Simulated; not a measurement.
**Zr: the effect of target pressure**

The system is Zr.

```
CELL_PARAMETERS angstrom
3.23200 0.00000 0.00000
-1.61600 2.79899 0.00000
0.00000 0.00000 5.14700
ATOMIC_POSITIONS crystal
Zr 0.66667 0.33333 0.75000
Zr 0.33333 0.66667 0.25000
```

Alike in all runs:

```yaml
Program: an electronic-structure code
Task: relaxation of cell and atoms
Functional: PBEsol
Potentials_or_basis: built-in PAW
Cutoff: "420 eV (not typed: the program's choice for these potentials)"
k_mesh: 9 × 9 × 5
Occupations: fermi-dirac, width 0.05 eV
Spin: no spin polarisation
```

Each run relaxes the cell or the atoms first.

| target pressure | relaxed volume (Å³/atom) |
| --- | --- |
| 0 GPa | 22.47 |
| 2 GPa | 22.03 |
| 5 GPa | 21.43 |
| 10 GPa | ? |
| 20 GPa | 19.15 |
| 30 GPa | 18.10 |

What does the run with target pressure 10 GPa give?

Relaxed volume 20.54 Å³/atom.

Worked out: In Murnaghan's law V^(-B') rises as a straight line in P. The other rows fit best with B' = 3.2, V0 = 22.48 Å³/atom and B0 = 96 GPa, which gives 20.54 Å³/atom at 10 GPa, against the run's 20.54.

Caveats: the plane-wave basis is chosen anew once the cell has moved, so the energies of steps on either side of that aren't comparable; the PAW data sets come from PBE, with cores solved anew for the run's functional, which leaves a small shift of forces and pressure; the volume moved by over 15 % (some runs).

Timing: 6 timed runs behind this (PBEsol cell relaxation; inputs of 2 atoms) needed 1.8 to 2.2 s of wall time each (median 2 s), on 2 threads of AMD EPYC 9R45 (Zen 5). Launch command: `dft run input.yaml --threads 2 --pin off --max-ram 5632MiB --backend cpu --events-out ev --progress --plain --runs-dir out`. The hosts were shared, so the times are rough. The program was a development build.
